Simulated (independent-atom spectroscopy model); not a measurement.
Data sheet for ScAg from an independent-atom model

Density 6.389 g/cm³ (from a cell in the Crystallography Open Database); formula mass 153 g/mol; mass fractions Sc 29.4 %, Ag 70.6 %.

**Electron mean free paths.** Calculated: TPP-2M for λ, Dirac partial waves of free atoms for elastic scattering, and the effective attenuation length L = λ(1 − 0.738 ω), ω being the single-scattering albedo. The TPP-2M gap parameter is set to 0, which shortens the paths if the solid is an insulator. Both formulas are extrapolated above 2 keV.

TPP-2M valence count per formula unit: 14; free-electron plasmon energy 22.0 eV.

```tsv
energy (eV)	inelastic λ (nm)	elastic (nm)	transport (nm)	albedo	attenuation length (nm)
100	0.489	0.266	0.679	0.419	0.338
300	0.808	0.482	1.52	0.348	0.600
311	0.826	0.492	1.57	0.345	0.615
610	1.30	0.703	2.98	0.303	1.01
700	1.43	0.756	3.45	0.293	1.12
1000	1.86	0.915	5.23	0.262	1.50
1400	2.41	1.10	8.01	0.231	2.00
5000	6.71	2.39	47.8	0.123	6.10
```

**Photon attenuation.** Calculated by the mixture rule from the Elam, Ravel and Sieber tables (narrow beam).

```
hν (keV)  μ/ρ (cm²/g)  half-value layer (mm)  photo (%)  coherent (%)  incoherent (%)
    1.96         1308               0.000830       99.6           0.4             0.0
       5        706.9                0.00153       99.5           0.5             0.0
   8.048        203.2                0.00534       98.7           1.2             0.0
    27.5        34.00                 0.0319       97.9           1.7             0.3
      47        8.252                  0.131       95.3           3.2             1.5
      50        6.987                  0.155       94.8           3.4             1.8
   59.54        4.364                  0.249       93.0           4.1             2.8
      80        1.981                  0.548       88.3           5.5             6.2
     100        1.113                  0.975       82.6           6.6            10.8
     356       0.1184                   9.16       20.4           5.8            73.8
```

**Photoelectron survey.** Simulated survey. Each area is atoms × Dirac-Hartree-Slater cross section × dipole angular factor (unpolarised light) × TPP-2M mean free path, with flat transmission and tabulated elemental binding energies, so there are no chemical shifts. The TPP-2M gap parameter is set to 0, which shortens the paths if the solid is an insulator. At this photon energy non-dipole terms are ignored and TPP-2M is extrapolated. Listed are full shells bound by more than 14 eV, with kinetic energy above 150 eV and area above 1 % of the strongest (a doublet is listed only if both partners pass the cuts on binding and kinetic energy, and then whole if its stronger partner passes 1 %); Auger lines and the 2s levels of N, O and F are left out, and shallow levels are bands in real solids.

Conditions: photon energy 5414.7 eV, 60° between source and analyser.

Peaks as binding energy (eV) (assignment, relative intensity): 51.1 (Sc 3s, 1.6), 58.3 (Ag 4p3/2, 4.9), 63.7 (Ag 4p1/2, 2.8), 97.0 (Ag 4s, 3.9), 368.3 (Ag 3d5/2, 9.2), 374.0 (Ag 3d3/2, 6.6), 398.7 (Sc 2p3/2, 4.2), 403.6 (Sc 2p1/2, 2.2), 498.0 (Sc 2s, 10.8), 573.0 (Ag 3p3/2, 28.1), 603.8 (Ag 3p1/2, 15.5), 719.0 (Ag 3s, 18.0), 3351.0 (Ag 2p3/2, 100.0), 3524.0 (Ag 2p1/2, 51.8), 3806.0 (Ag 2s, 36.5), 4492.0 (Sc 1s, 43.4).

**Electron-excited X-ray lines.** Simulated for a thin foil from relativistic binary-encounter-Bethe cross sections with tabulated yields, Coster-Kronig feeding and branching; no absorption or detector response. Only a fixed set of main lines is modelled (Kα, Kβ; from Sc Lℓ, Lη, Lα, Lβ1-4,6,15, Lγ1-3; from Gd Mα and Mβ, which are rough), and Siegbahn partners within 80 eV are merged at their weighted mean. Lines under 0.5 % are left out.

Conditions: 300 keV beam, spectrum up to 20 keV.

| energy (keV) | assignment | relative intensity |
| --- | --- | --- |
| 0.348 | Sc Lℓ | 9.3 |
| 0.353 | Sc Lη | 4.5 |
| 0.396 | Sc Lα1,2 | 10.1 |
| 0.400 | Sc Lβ1 | 5.1 |
| 0.468 | Sc Lβ3,4 | 2.8 |
| 2.634 | Ag Lℓ | 3.7 |
| 2.806 | Ag Lη | 1.1 |
| 2.984 | Ag Lα1,2 | 99.6 |
| 3.151 | Ag Lβ1 | 37.9 |
| 3.223 | Ag Lβ3,4 | 9.3 |
| 3.256 | Ag Lβ6 | 0.71 |
| 3.348 | Ag Lβ2,15 | 9.1 |
| 3.520 | Ag Lγ1 | 3.5 |
| 3.747 | Ag Lγ2,3 | 1.7 |
| 4.089 | Sc Kα1,2 | 100.0 |
| 4.460 | Sc Kβ1,3 | 12.8 |
